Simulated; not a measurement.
The cell comes from COD entry 1523369, which wasn't checked; take it as a given geometry.

A run on ZrPt: DFT, PBE, all-electron LAPW, scalar-relativistic. The input:

```yaml
crystal:
  lattice:
    - [3.31, 0.0, 0.0]
    - [0.0, 3.31, 0.0]
    - [0.0, 0.0, 3.31]
  atoms:
    - { symbol: Zr, position: [0.5, 0.5, 0.5] }
    - { symbol: Pt, position: [0.0, 0.0, 0.0] }
kpoints:
  mp_grid: { grid: [12, 12, 12] }
scf:
  occupations: { method: fermi_dirac, width: 0.08 }
hamiltonian:
  xc: pbe
  pseudopotentials:
    kind: all_electron
    lapw: { basis_error: 0.001, muffin_tin_radii: { Pt: 1.605, Zr: 1.605 } }
output:
  forces: true
  stress: true
  eigenvalues: true
```

Task: Did this run give a result to trust?

Result: No. The program refused the input. The typed spheres overlap: twice 1.605 Å exceeds the shortest distance, 2.867 Å; smaller radii, or none typed, cure it. It says:
```
Error: `kind: all_electron` solves this crystal on LAPW (the input types lapw, or this build lists no dataset of some species for it), and no LAPW basis is found for it: the given muffin-tin radii of Zr and Pt, or the smallest supported ones, add up to 3.210 Å, and 2.867 Å are free between these atoms; give smaller radii, or leave one out; where each species has a listed dataset, leave lapw and dirac_shells out and run without spin–orbit coupling, or set another kind (and leave the keys of all_electron out)
```

The run behind this (2 atoms in its input) lasted 0.1 s of wall time on one thread (processor not recorded). The program was a development build.
